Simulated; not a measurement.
# NbN: energy and pressure over a range of volumes, part 2 of 2

How stiff is NbN, and at what volume does the pressure vanish? The cell is scaled evenly, atoms carried along, and solved with LAPW, PAW and all-electron datasets made for the crystal.

DFT PBE; a database cell (COD). «Crystal datasets» are all-electron PAW datasets made for this crystal.

## (7) Volume × 1.02, LAPW

The input, input.yaml:

```yaml
crystal:
  lattice:
    - [2.9594687231, 0.0, 0.0]
    - [-1.4797343615, 2.5629750959, 0.0]
    - [0.0, 0.0, 2.8084773597]
  atoms:
    - { symbol: Nb, position: [0.0, 0.0, 0.5] }
    - { symbol: "N", position: [0.6666666667, 0.3333333333, 0.0] }
kpoints:
  mp_grid: { grid: [16, 16, 15] }
scf:
  occupations: { method: fermi_dirac, width: 0.05 }
hamiltonian:
  xc: pbe
  pseudopotentials: { kind: all_electron, lapw: { basis_error: 0.00025 } }
output:
  forces: true
  stress: true
  eigenvalues: true
```

Log, cut to the lines that bear on the results:

```text
LAPW: plane waves up to 9.712 Å⁻¹, error target 2.5e-4 eV per atom; small_component_spin mean_spin; N in spheres of 1.011 Å, 7 of its electrons in bands, Dirac shells []; Nb in spheres of 1.201 Å, 31 of its electrons in bands, Dirac shells []
[...]
Pseudopotentials: kind: all_electron
Pseudopotential: Nb, LAPW, valence charge 31, Koelling and Harmon's equation, gaussian nucleus
Pseudopotential: N, LAPW, valence charge 7, Koelling and Harmon's equation, gaussian nucleus
Functional definition: PBE
[...]
Crystal: 2 atoms, lattice volume = 21.302 Å³
Basis set: ecut = 359.4006866518794 eV, 327 PW (Γ), exchange–correlation at level 2
Bands: 23, of which v1, the nominal top of the filled ones, is band 19 counted from 1 (18 counted from 0)
Symmetry: 12 space group operations
Space group: P-6m2 (ITA 187), of the structure as read, at distance tolerance 2.8e-5 Å
[...]
the basis was enlarged: its passes take 723.6 KiB over the memory plan, 1 of 1 planned eigensolver slots
[...]
SCF iter   7: F=-105438.095639 eV  HF=-105438.095639 eV  |F-HF|=4.66e-10  |Δ(HF+E_count)|=   1.25e-6  Δρ=1.36e-5  dr2=2.63e-8  ethr=1.70e-8  ⟨swp⟩=2.0  Hψ=16818  notcnv=0
[...]
SCF converged after 7 iterations
Free energy (F): -105438.095639 eV
[...]
E sigma→0 (E₀):  -105438.094547 eV
Entropy (-TS):   -0.002185 eV (-1.092 meV/atom)
Fermi energy:    21.402015 eV
[...]
--- Forces (eV/Å), atoms counted from 1 ---
  atom   1  Nb     0.00000000    -0.00000000    -0.00000000
  atom   2  N     -0.00000000     0.00000000     0.00000000
[...]
--- Stress (GPa, compression-positive) ---
        4.288420       0.000000       0.000000
        0.000000       4.288420      -0.000000
        0.000000      -0.000000      21.306434
  P = ⅓ Tr σ = 9.9611 GPa (99.611 kbar)
--- Band table (eV; the first three rows and the last of 240) ---
[... band rows left out ...]
[...]
```

Wall time 75 s (1 thread, shared host).

Read from it: pressure 9.96 GPa; no gap.

## (8) Volume × 1.02, PAW

input.yaml, as its differences from that of step 7:

```diff
@@ -14,3 +14,3 @@
   xc: pbe
-  pseudopotentials: { kind: all_electron, lapw: { basis_error: 0.00025 } }
+  pseudopotentials: { kind: paw }
 output:
@@ -19 +19,2 @@
   eigenvalues: true
+  efg: { contact_densities: true }
```

Log, cut to the lines that bear on the results:

```text
Nb: output.efg is read without spin–orbit coupling, which moves field gradients at and beside such atoms by some per cent and up to a factor of two; PAW files take it under magnetization.noncollinear and magnetization.spin_orbit
[...]
[... 4 set-up lines as earlier in the session ...]
[...]
Crystal: 2 atoms, lattice volume = 21.302 Å³
Basis set: ecut = 420 eV, 405 PW (Γ), exchange–correlation on 40×40×40 points (8 copies of the dense FFT grid, shifted against one another)
Bands: 13, of which v1, the nominal top of the filled ones, is band 9 counted from 1 (8 counted from 0)
[... 2 set-up lines as earlier in the session ...]
[...]
--- Forces (eV/Å), atoms counted from 1 ---
  atom   1  Nb     0.00000000    -0.00000000    -0.00000000
  atom   2  N      0.00000000    -0.00000000    -0.00000000
[...]
--- Stress (GPa, compression-positive) ---
        4.253873       0.000000       0.000000
        0.000000       4.253873      -0.000000
        0.000000      -0.000000      21.274040
  P = ⅓ Tr σ = 9.9273 GPa (99.273 kbar)
--- PAW observables at the nuclei: V_zz in 10²¹ V/m², potentials from the cell's mean, atoms counted from 1 ---
  atom   1  Nb V_zz =    -0.139603   η = 0.0000   by run symmetry: allowed
            electrostatic potential = -6145.482398 V   contact ρ = 540908.572081 e/Å³
  atom   2  N  V_zz =    -0.527866   η = 0.0000   by run symmetry: allowed
            electrostatic potential = -525.765849 V   contact ρ = 1414.731573 e/Å³
--- Band table (eV; the first three rows and the last of 240) ---
  k-point 0: bands = ["-36.0086", "-11.6447", "-11.5369", "-11.5369", "2.6820", "14.9593", "14.9593", "15.5721", "17.2462", "22.7966", "22.8164", "22.8164", "23.0637"]
[...]
```

It took 7.9 s on 1 thread, shared host.

This run gives: pressure 9.93 GPa; no gap; Vzz Nb1 -0.14 (η = 0.00), N2 -0.53 (η = 0.00) (10²¹ V/m²).

## (9) Volume × 1.06, LAPW

The input, input.yaml:

```yaml
crystal:
  lattice:
    - [2.9976596285, 0.0, 0.0]
    - [-1.4988298143, 2.5960493902, 0.0]
    - [0.0, 0.0, 2.8447197746]
  atoms:
    - { symbol: Nb, position: [0.0, 0.0, 0.5] }
    - { symbol: "N", position: [0.6666666667, 0.3333333333, 0.0] }
kpoints:
  mp_grid: { grid: [16, 16, 15] }
scf:
  occupations: { method: fermi_dirac, width: 0.05 }
hamiltonian:
  xc: pbe
  pseudopotentials: { kind: all_electron, lapw: { basis_error: 0.00025 } }
output:
  forces: true
  stress: true
  eigenvalues: true
```

Log, cut to the lines that bear on the results:

```text
LAPW: plane waves up to 9.592 Å⁻¹, error target 2.5e-4 eV per atom; small_component_spin mean_spin; N in spheres of 1.024 Å, 7 of its electrons in bands, Dirac shells []; Nb in spheres of 1.216 Å, 31 of its electrons in bands, Dirac shells []
[...]
[... 4 set-up lines as earlier in the session ...]
[...]
Crystal: 2 atoms, lattice volume = 22.138 Å³
Basis set: ecut = 350.5297965809049 eV, 327 PW (Γ), exchange–correlation at level 2
Bands: 23, of which v1, the nominal top of the filled ones, is band 19 counted from 1 (18 counted from 0)
[... 2 set-up lines as earlier in the session ...]
[...]
the basis was enlarged: its passes take 779.1 KiB over the memory plan, 1 of 1 planned eigensolver slots
[...]
SCF iter   7: F=-105438.113675 eV  HF=-105438.113675 eV  |F-HF|=5.82e-11  |Δ(HF+E_count)|=   2.66e-6  Δρ=1.40e-5  dr2=3.39e-8  ethr=2.16e-8  ⟨swp⟩=2.0  Hψ=16818  notcnv=0
[...]
SCF converged after 7 iterations
Free energy (F): -105438.113675 eV
[...]
E sigma→0 (E₀):  -105438.112628 eV
Entropy (-TS):   -0.002095 eV (-1.047 meV/atom)
Fermi energy:    20.458515 eV
[...]
--- Forces (eV/Å), atoms counted from 1 ---
  atom   1  Nb    -0.00000000    -0.00000000     0.00000000
  atom   2  N      0.00000000    -0.00000000    -0.00000000
[...]
--- Stress (GPa, compression-positive) ---
       -7.371642       0.000000      -0.000000
        0.000000      -7.371642       0.000000
       -0.000000       0.000000       6.875350
  P = ⅓ Tr σ = -2.6226 GPa (-26.226 kbar)
--- Band table (eV; the first three rows and the last of 240) ---
[... band rows left out ...]
[...]
```

It took 77 s on 1 thread, shared host.

This run gives: pressure -2.62 GPa; no gap.

## (10) Volume × 1.06, PAW

input.yaml, as its differences from that of step 9:

```diff
@@ -14,3 +14,3 @@
   xc: pbe
-  pseudopotentials: { kind: all_electron, lapw: { basis_error: 0.00025 } }
+  pseudopotentials: { kind: paw }
 output:
@@ -19 +19,2 @@
   eigenvalues: true
+  efg: { contact_densities: true }
```

Log, cut to the lines that bear on the results:

```text
Nb: output.efg is read without spin–orbit coupling, which moves field gradients at and beside such atoms by some per cent and up to a factor of two; PAW files take it under magnetization.noncollinear and magnetization.spin_orbit
[...]
[... 4 set-up lines as earlier in the session ...]
[...]
Crystal: 2 atoms, lattice volume = 22.138 Å³
Basis set: ecut = 420 eV, 405 PW (Γ), exchange–correlation on 48×48×40 points (8 copies of the dense FFT grid, shifted against one another)
Bands: 13, of which v1, the nominal top of the filled ones, is band 9 counted from 1 (8 counted from 0)
[... 2 set-up lines as earlier in the session ...]
[...]
--- Forces (eV/Å), atoms counted from 1 ---
  atom   1  Nb    -0.00000000    -0.00000000     0.00000000
  atom   2  N      0.00000000    -0.00000000     0.00000000
[...]
--- Stress (GPa, compression-positive) ---
       -7.400572       0.000000      -0.000000
        0.000000      -7.400572       0.000000
       -0.000000       0.000000       6.840371
  P = ⅓ Tr σ = -2.6536 GPa (-26.536 kbar)
--- PAW observables at the nuclei: V_zz in 10²¹ V/m², potentials from the cell's mean, atoms counted from 1 ---
  atom   1  Nb V_zz =    +0.183133   η = 0.0000   by run symmetry: allowed
            electrostatic potential = -6144.358216 V   contact ρ = 540907.370892 e/Å³
  atom   2  N  V_zz =    -0.510707   η = 0.0000   by run symmetry: allowed
            electrostatic potential = -524.806534 V   contact ρ = 1414.857496 e/Å³
--- Band table (eV; the first three rows and the last of 240) ---
  k-point 0: bands = ["-36.9055", "-12.5793", "-12.4786", "-12.4786", "2.0807", "14.2996", "14.2996", "14.9117", "16.4545", "21.7201", "21.7927", "21.7927", "22.0556"]
[...]
```

It took 7.7 s on 1 thread, shared host.

This run gives: pressure -2.65 GPa; no gap; Vzz Nb1 0.18 (η = 0.00), N2 -0.51 (η = 0.00) (10²¹ V/m²).

## (11) Volume × 1.06, crystal datasets

input.yaml, as its differences from that of step 10:

```diff
@@ -14,3 +14,3 @@
   xc: pbe
-  pseudopotentials: { kind: paw }
+  pseudopotentials: { kind: all_electron, datasets: crystal }
 output:
```

Log, cut to the lines that bear on the results:

```text
[...]
band count auto-derived: 15 (N_el = 18.0; filled up to band 9; 13 by the electrons, moments and atoms)
Nb: output.efg is read without spin–orbit coupling, which moves field gradients at and beside such atoms by some per cent and up to a factor of two; PAW files take it under magnetization.noncollinear and magnetization.spin_orbit
[...]
[... 1 set-up line as earlier in the session ...]
Pseudopotential: Nb, paw, valence charge 13, recommended cutoff 340 eV (normal), Koelling and Harmon's equation, gaussian nucleus
Pseudopotential: N, paw, valence charge 5, recommended cutoff 340 eV (normal), Koelling and Harmon's equation, gaussian nucleus
[... 1 set-up line as earlier in the session ...]
[...]
Crystal: 2 atoms, lattice volume = 22.138 Å³
Basis set: ecut = 340 eV, 315 PW (Γ), exchange–correlation on 40×40×36 points (8 copies of the dense FFT grid, shifted against one another)
[...]
--- Forces (eV/Å), atoms counted from 1 ---
  atom   1  Nb    -0.00000000    -0.00000000     0.00000000
  atom   2  N     -0.00000000    -0.00000000    -0.00000000
[...]
--- Stress (GPa, compression-positive) ---
       -7.368592       0.000000      -0.000000
        0.000000      -7.368592       0.000000
       -0.000000       0.000000       6.878852
  P = ⅓ Tr σ = -2.6194 GPa (-26.194 kbar)
--- PAW observables at the nuclei: V_zz in 10²¹ V/m², potentials from the cell's mean, atoms counted from 1 ---
  atom   1  Nb V_zz =    +0.098720   η = 0.0000   by run symmetry: allowed
            electrostatic potential = -6144.427308 V   contact ρ = 540967.223113 e/Å³
  atom   2  N  V_zz =    -0.516575   η = 0.0000   by run symmetry: allowed
            electrostatic potential = -524.863156 V   contact ρ = 1415.117684 e/Å³
--- Band table (eV; the first three rows and the last of 240) ---
  k-point 0: bands = ["-35.1051", "-10.7766", "-10.6771", "-10.6771", "3.8838", "16.1019", "16.1019", "16.7116", "18.2570", "23.5257", "23.5967", "23.5967", "23.8584"]
[...]
```

It took 45 s on 1 thread, shared host.

Read from it: pressure -2.62 GPa; no gap; Vzz Nb1 0.10 (η = 0.00), N2 -0.52 (η = 0.00) (10²¹ V/m²).

## (12) Fits

The rows at scale 1 come from earlier runs of the unscaled cell with the same settings.

| method | volume (Å³/atom) | F above the lowest (meV/atom) | pressure (GPa) | Vzz Nb1 (10²¹ V/m²) | Vzz N2 (10²¹ V/m²) |
| --- | --- | --- | --- | --- | --- |
| LAPW | 9.821 | 142.8 | 43.95 | – | – |
| LAPW | 10.234 | 54.4 | 25.36 | – | – |
| LAPW | 10.442 | 26.7 | 17.27 | – | – |
| LAPW | 10.651 | 9.0 | 9.96 | – | – |
| LAPW | 11.069 | 0.0 | -2.62 | – | – |
| PAW | 9.821 | 142.5 | 43.91 | -1.02 | -0.55 |
| PAW | 10.234 | 54.2 | 25.32 | -0.54 | -0.54 |
| PAW | 10.442 | 26.6 | 17.24 | -0.33 | -0.54 |
| PAW | 10.651 | 8.9 | 9.93 | -0.14 | -0.53 |
| PAW | 11.069 | 0.0 | -2.65 | 0.18 | -0.51 |
| crystal datasets | 9.821 | – | 43.96 | -1.14 | -0.55 |
| crystal datasets | 10.442 | – | 17.28 | -0.43 | -0.54 |
| crystal datasets | 11.069 | – | -2.62 | 0.10 | -0.52 |

## (13) Outcome

What follows sums up all 2 parts.

| quantity | value |
| --- | --- |
| equilibrium volume (LAPW) | 10.975 Å³/atom |
| bulk modulus (LAPW) | 313 GPa |
| its pressure derivative (LAPW) | 4.2 |
| equilibrium volume (PAW) | 10.974 Å³/atom |
| bulk modulus (PAW) | 313 GPa |
| its pressure derivative (PAW) | 4.2 |

**Reading.** By LAPW, the pressure vanishes at 10.97 Å³/atom (+5.1 % from the starting cell) and the bulk modulus there is 313 GPa (Birch-Murnaghan, third order). Shape and positions are held, so a fully relaxed modulus can be lower. PAW's volume lies -0.01 % and its modulus less than 0.1 % from LAPW's. No thermal or zero-point expansion is included.
